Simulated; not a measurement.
TiOs, settings compared

Run with:

```bash
dft run input.yaml --threads 1 --pin off --max-ram 2560MiB --backend cpu --events-out ev --progress --plain --runs-dir out
```

The input file (plane waves):

```yaml
crystal:
  lattice:
    - [3.053542, 0.0, 0.0]
    - [0.0, 3.053542, 0.0]
    - [0.0, 0.0, 3.053542]
  atoms:
    - { symbol: Ti, position: [0.5, 0.5, 0.5] }
    - { symbol: Os, position: [0.0, 0.0, 0.0] }
  symmetry: { tolerance: 0.0003 }
kpoints:
  mp_grid: { grid: [6, 6, 6], shift: [0, 0, 0] }
magnetization:
  spin_polarized: false
scf:
  occupations: { method: gaussian, width: 0.0275 }
hamiltonian:
  pseudopotentials: { kind: paw }
  xc: pbe
basis:
  ecutwfc: 420
output:
  forces: true
  stress: true
  eigenvalues: true
  write_density: true
  write_potential: true
  elf: true
  volumetric_format: npy
```

Origin of the cell: a database entry, scaled a little.

Output of this run (shortened):

```
SCF iter   1: F=—  HF=-13885.564930 eV  Δρ=3.25e-3  dr2=1.97e-3
SCF iter   2: F=—  HF=-13885.565256 eV  Δρ=1.55e-3  dr2=3.53e-4
SCF iter   3: F=—  HF=-13885.565311 eV  Δρ=9.08e-5  dr2=4.61e-7
SCF iter   4: F=—  HF=-13885.565309 eV  Δρ=8.28e-6  dr2=1.53e-8
SCF iter   5: F=-13885.565309 eV  HF=-13885.565309 eV  Δρ=2.89e-6  dr2=2.34e-9
SCF iter   6: F=-13885.565309 eV  HF=-13885.565309 eV  Δρ=4.32e-7  dr2=1.87e-11
SCF 1 converged in 6 iterations: F = -13885.565309 eV  dr2 = 1.87e-11
SCF converged after 6 iterations
Free energy (F): -13885.565309 eV
Harris-Foulkes:  -13885.565309 eV  (|F-HF|=3.64e-12)
Internal energy: -13885.564622 eV  (E = F + TS)
E sigma→0 (E₀):  -13885.564965 eV
Entropy (-TS):   -0.000687 eV (-0.343 meV/atom)
Fermi energy:    21.014697 eV
--- Per-component energies (eV) ---
  E_band       = -208.323278
  E_kinetic    = 838.610079
  E_local      = -1539.605655  (includes V_loc(G=0)·N_el)
  E_nonlocal   = 4.344008
  E_hartree    = 638.515095
  E_xc         = -366.328479
  E_vxc        = -408.887676  (∫ρ·V_xc dr)
  E_paw        = -10059.033011  (= ΣΔE_a)
  E_vpaw       = -379.814252  (= ΣTr[D̂ρ^β])
  E_aug_tail   = 0.000038  (compensation charges beyond the density's cutoff)
  E_ewald      = -3402.066698
  E_smearing   = -0.000687  (= −TS)
  Σ components = -13885.565309   (vs F -13885.565309, Δ=0.00e0)
--- Forces (eV/Å), atoms counted from 1 ---
  atom   1  Ti     0.000000    -0.000000    -0.000000
  atom   2  Os    -0.000000    -0.000000    -0.000000
  max |Σ_I F_I| component: 0.0 eV/Å
--- Stress (GPa, compression-positive) ---
       10.706648      -0.000000       0.000000
       -0.000000      10.706648       0.000000
        0.000000       0.000000      10.706648
  P = ⅓ Tr σ = 10.7066 GPa (107.066 kbar)
```

The same input was run again with these changes:

1. `hamiltonian.xc` pbe → revpbe
2. `scf.occupations.width` 0.0275 → default; `scf.occupations.method` gaussian → tetrahedron_uncorrected
3. `scf.mixing.algorithm` default → msr1; `scf.mixing.beta` default → 0.5; `scf.mixing.ndim` default → 4; `kpoints.mp_grid.grid` [6, 6, 6] → [5, 5, 5]; `hamiltonian.xc` pbe → pbesol
4. `hamiltonian.xc` pbe → r2scan; `basis.ecutrho_ratio` default → 9

| run | end | SCF iterations | P (GPa) | max force component (eV/Å) | moment (μB) | ΔE(σ→0) (meV/atom) |
| --- | --- | --- | --- | --- | --- | --- |
| base | converged | 6 | 10.71 | 0.000 | – | 0 |
| 1 | converged | 6 | 13.75 | 0.000 | – | – |
| 2 | converged | 6 | 11.88 | 0.000 | – | 27.42 |
| 3 | converged | 7 | 2.74 | 0.000 | – | – |
| 4 | converged | 8 | 7.67 | 0.000 | – | – |

Energies are compared only where functional, datasets, charge and starting cell are the same.

Not properties of the system: run 3 (too coarse or loose: `kpoints.mp_grid.grid` = [5, 5, 5]).

Caveats of the base run: no moments, though an odd count or open d shells may carry them; no spin-orbit coupling, though heavy elements are present; the k mesh is coarse if the cell is a metal.

Run 1: forces of this functional can be a tenth off on datasets made under PBE.
Run 4: the cutoff lies below the datasets' advice.

The base run took 1.3 s on 1 thread of Intel(R) Xeon(R) Platinum 8259CL CPU @ 2.50GHz (Skylake/Cascade Lake) (shared host), peak memory 0.36 GiB, from the program's own first density.
